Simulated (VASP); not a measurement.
Crystal: PtS.

```
Pt S
1.0
     3.49446    0.00000    0.00000
     0.00000    3.49446    0.00000
     0.00000    0.00000    6.11629
Pt S
2 2
Direct
  0.50000 0.00000 0.50000
  0.00000 0.50000 0.00000
  0.00000 0.00000 0.75000
  0.00000 0.00000 0.25000
```

The cell comes from a database or a generator and needn't be the stable form of this composition.

* Program: VASP 6.6.1
* Task: relaxation of cell and atoms
* Functional: PBEsol
* Potentials or basis: VASP PAW PBE potentials, release 64 (Pt, S)
* Cutoff: 580 eV
* k mesh: 10 × 10 × 6
* Occupations: gaussian, width 0.02 eV
* Spin: no spin polarisation

At the start: pressure -3.1 GPa; volume 18.67 Å³/atom.

Q: Where does the relaxation end?

A: Over 7 steps the energy falls by 3.7 meV/atom and the volume is 18.31 Å³/atom (-2.0 %); space group P4_2/mmc (No. 131, to 0.05 Å).

Step by step:
```
step  energy change (eV)  largest force (eV/Å)  pressure (GPa)  volume (Å³)
   1              0.0000                0.0000           -3.08        74.69
   2              0.0306                0.0000            5.99        70.87
   3             -0.0147                0.0000           -0.05        73.27
   4             -0.0147                0.0000            0.02        73.24
   5             -0.0147                0.0000           -0.05        73.27
   6             -0.0147                0.0000           -0.05        73.26
   7             -0.0147                0.0000            0.00        73.23
```

Final structure:
```
CELL_PARAMETERS angstrom
3.47388 0.00000 0.00000
0.00000 3.47388 0.00000
0.00000 0.00000 6.06830
ATOMIC_POSITIONS crystal
Pt 0.50000 0.00000 0.50000
Pt 0.00000 0.50000 0.00000
S 0.00000 0.00000 0.75000
S 0.00000 0.00000 0.25000
```

Caveat: the PAW data sets were made with another functional, which shifts forces and pressure a little.

Time and hardware: the PBEsol cell relaxation behind this (4 atoms in its input) took 4.2 min of wall time on one MPI rank of Intel Xeon Platinum 8488C (Sapphire Rapids). Command: `mpirun -np 1 vasp_std > vasp.out`. The host was shared with other jobs.
